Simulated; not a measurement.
A surface is cut from this relaxed crystal of TaRu:

```yaml
crystal:
  lattice:
    - [3.02346, 0.00000, 0.00000]
    - [0.00000, 3.02346, 0.00000]
    - [0.00000, 0.00000, 3.38723]
  atoms:
    - { symbol: Ta, position: [0.50000, 0.50000, 0.50000] }
    - { symbol: Ru, position: [0.00000, 0.00000, 0.00000] }
```

Miller indices refer to the conventional cell of P4/mmm (No. 123), a = 3.023 Å, b = 3.023 Å, c = 3.387 Å, α = 90.00°, β = 90.00°, γ = 90.00°.

The (210) slab of 16 planes, 10.1 Å thick with 15 Å of vacuum as cut; outer planes Ru (top) and Ta (bottom).

Theory: DFT PBEsol, scalar-relativistic, plane waves, PAW. Settings: cutoff 420 eV, Γ-centred mesh 10×5×1 on the computed 16-atom cell, Gaussian smearing of 0.10 eV; no spin polarisation. A dipole correction removes the field between periodic images along c.

Read from the bulk's Fermi level, the relaxed top face's work function is 4.03 eV: the slab is thin for this quantity. The slab's inner planes relax by over 3 % too, so it holds no bulk-like region.

Results for the relaxed slab:

- Surface energy (mean of both faces): 2.98 J/m²
- Work function: 4.28 eV (top), 4.42 eV (bottom)
- Dipole of the slab along +c, per cell: 0.0186 e·Å

Relaxation lowers the energy by 0.382 J/m² a face; the largest move is 0.348 Å.

```tsv
plane (bottom to top)	atoms	spacing to next, bulk (Å)	relaxed (Å)	change (%)
1	Ta	0.676	0.529	-21.7
2	Ru	0.676	0.407	-39.8
3	Ta	0.676	0.824	+21.8
4	Ru	0.676	0.723	+6.9
5	Ta	0.676	0.642	-5.1
6	Ru	0.676	0.646	-4.4
7	Ta	0.676	0.719	+6.3
8	Ru	0.676	0.690	+2.1
9	Ta	0.676	0.661	-2.2
10	Ru	0.676	0.696	+2.9
11	Ta	0.676	0.625	-7.5
12	Ru	0.676	0.847	+25.2
13	Ta	0.676	0.461	-31.9
14	Ru	0.676	0.844	+24.9
15	Ta	0.676	0.320	-52.6
16	Ru
```

Spin-orbit coupling is left out, which matters for the bands of heavy elements.

Worked out: the slab's 16 atoms lie 8.506 eV above the same atoms in the bulk. Shared over two faces of 22.90 Å² this is 185.7 meV/Å², and 1 eV/Å² is 16.02 J/m², which gives 2.98 J/m². The cut crosses 8 bonds a cell (neighbours within 10 % of the shortest distances), so each costs 1.06 eV on this count. The top two spacings change in opposite senses (-52.6 and +24.9 %). The faces differ by 0.15 eV because the slab carries a dipole: a dipole layer of p per area A shifts the vacuum level by e·p/(ε0·A) = 180.95 V·Å × 0.0186 e·Å / 22.90 Å² = 0.15 eV.

Relaxation strongly compresses the outermost spacing on both faces, by 52.6 % beneath the Ru termination and 21.7 % beneath the Ta one. On so open a surface, atoms several planes deep lose Ta–Ru neighbours. Electrons smooth out over the corrugation and pull the outer ions inward, while the remaining d–d bonds shorten. Because the planes lie so close together, these bonds link non-adjacent planes as well, so the response runs deep. It alternates in sign near the top, but at the bottom the first two spacings both contract.

The Ru face has the lower work function, although Ru is the more electronegative element and an outer Ru layer would be expected to raise it. Probably the deep sinking of Ru weakens the outward-negative Ta–Ru dipole, and charge smoothing offsets more of it. The 1.06 eV per cut bond is a net cost after relaxation, not the strength of a Ta–Ru bond. The mean surface energy can't show which termination is favoured, which would also depend on the chemical potentials of Ta and Ru.

Wall time of the runs, where recorded: PBEsol cell relaxation (2 atoms), 2.5 s; PBEsol single point (2 runs, 2 to 16 atoms), 0.44 to 7.3 s each; PBEsol relaxation (16 atoms), 75 s. They ran on 8 threads of AMD EPYC 9R45 (Zen 5). Launch command: `dft run input.yaml --threads 8 --pin off --max-ram 15360MiB --backend cpu --events-out ev --progress --plain --runs-dir out`. This isn't a like-for-like benchmark. The hosts were shared, and the program was a development build.
